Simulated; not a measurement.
# Local coordination and C_Q of O-17

Level of theory: DFT, PBE, plane waves and PAW, scalar-relativistic, 420 eV cutoff. Q = -25.58 mb (Pyykkö 2018), I = 5/2. The cells come from the COD and the Materials Project (computed, not necessarily observed phases), with the atoms as given or relaxed (PBE, cell held). Calculated pressures reach 5 GPa in size and forces 0.5 eV/Å in them. Spin–orbit coupling is left out, which moves gradients at and beside heavy atoms (Ba, Ce, Cs, Ir, Ta) by some per cent and at some sites by far more. At most two sites a crystal are listed; metals, magnetic cells and gradients under 0.03 × 10²¹ V/m² (0.12 where the gap is under 1 eV) that symmetry doesn't force to zero are left out, and those under about 0.1 are uncertain even in sign.

| crystal | space group | first shell of O | C_Q (MHz) | η |
| --- | --- | --- | --- | --- |
| Ba6LiNb2IrCl2O12 | P1 | 1 Nb at 1.93 Å; also 4 Ba at 2.56–3.19 Å | 1.16 | 0.90 |
| Cs2TiI6O18 | R-3 | 1 I at 1.84 Å; also 2 I at 2.69–3.08 Å, 1 Cs at 3.10 Å | -8.42 | 0.10 |
| Cs2TiI6O18 | R-3 | 1 I at 1.82 Å; also 1 I at 2.57 Å, 1 Cs at 3.15 Å | -9.53 | 0.10 |
| Ba2MgC6N6O6 | R-3 | 1 C at 1.30 Å, 1 Mg at 2.12 Å, angle 125°; also 2 Ba at 2.86–2.91 Å | ? | ? |
| Ba3TaGa3Si2O14 | P321 | 1 Ga at 1.84 Å, 1 Ta at 1.99 Å, angle 124°; also 1 Ba at 2.66 Å, 1 Ga at 3.02 Å | -4.24 | 0.04 |
| Ba3TaGa3Si2O14 | P321 | 1 Si at 1.66 Å, 1 Ga at 1.88 Å, angle 131°; also 2 Ba at 2.71–2.99 Å | -4.53 | 0.37 |
| Ba6LiNb2IrCl2O12 | P1 | 1 Nb at 2.04 Å, 1 Ir at 2.07 Å, angle 92°; also 3 Ba at 2.81–3.06 Å | -4.76 | 0.22 |
| BaSrCeZrO6 | P-1 | 1 Zr at 2.15 Å, 1 Ce at 2.28 Å; also 2 Sr at 2.61–3.03 Å, 1 Ba at 2.94 Å | -0.399 | 1.00 |
| BaSrCeZrO6 | P-1 | 1 Zr at 2.15 Å, 1 Ce at 2.28 Å; also 2 Sr at 2.62–3.10 Å, 1 Ba at 2.92 Å | 0.443 | 0.89 |
| BaSrYNbO6 | P-1 | 1 Nb at 2.03 Å, 1 Y at 2.29 Å, angle 158°; also 2 Sr at 2.64–3.06 Å, 1 Ba at 2.88 Å | 0.329 | 0.71 |
| BaSrYNbO6 | P-1 | 1 Nb at 2.03 Å, 1 Y at 2.28 Å; also 1 Sr at 2.60 Å, 2 Ba at 3.00–3.05 Å | 0.337 | 0.51 |
| MgNb4O10 | P1 | 2 Nb at 1.98–2.04 Å, 1 Mg at 2.02 Å | -1.65 | 0.62 |
| MgNb4O10 | P1 | 2 Nb at 1.98–2.04 Å, 1 Mg at 2.08 Å | -2.36 | 0.68 |
| CaScBO4 | Pnma | 3 Sc at 2.07–2.09 Å, 1 Ca at 2.32 Å | 0.370 | 0.12 |
| CaScBO4 | Pnma | 1 B at 1.39 Å, 2 Sc at 2.25 Å, 1 Ca at 2.42 Å | 4.18 | 0.47 |

(1) Estimate the withheld values.

Results:

(1) Ba2MgC6N6O6 (1 C at 1.30 Å, 1 Mg at 2.12 Å, angle 125°; also 2 Ba at 2.86–2.91 Å): C_Q = -7.49 MHz, η = 0.94.

By the number of first neighbours, |C_Q| spans 1.2 to 9.5 MHz with 1, 0.33 to 7.5 MHz with 2, 1.7 to 2.4 MHz with 3, 0.37 to 4.2 MHz with 4.

Where η is near 1 the sign of C_Q means little.

In MgNb4O10 small gradients can still move by 0.1 × 10²¹ V/m² or more with the k-mesh.

The crystals are a selection from a larger pool of database entries, not a random sample of it.

Run times: 8 timed runs behind this (inputs of 15 to 28 atoms) took 87 s to 7.8 min of wall time each (median 2.2 min), on 1 to 2 threads of various Arm Neoverse and Intel Xeon processors. Launch command of the longest: `dft run input.yaml --threads 2 --pin off --max-ram 5120MiB --backend cpu --events-out ev --progress --plain --runs-dir out`. The hosts were shared with other jobs. The program was a development build.
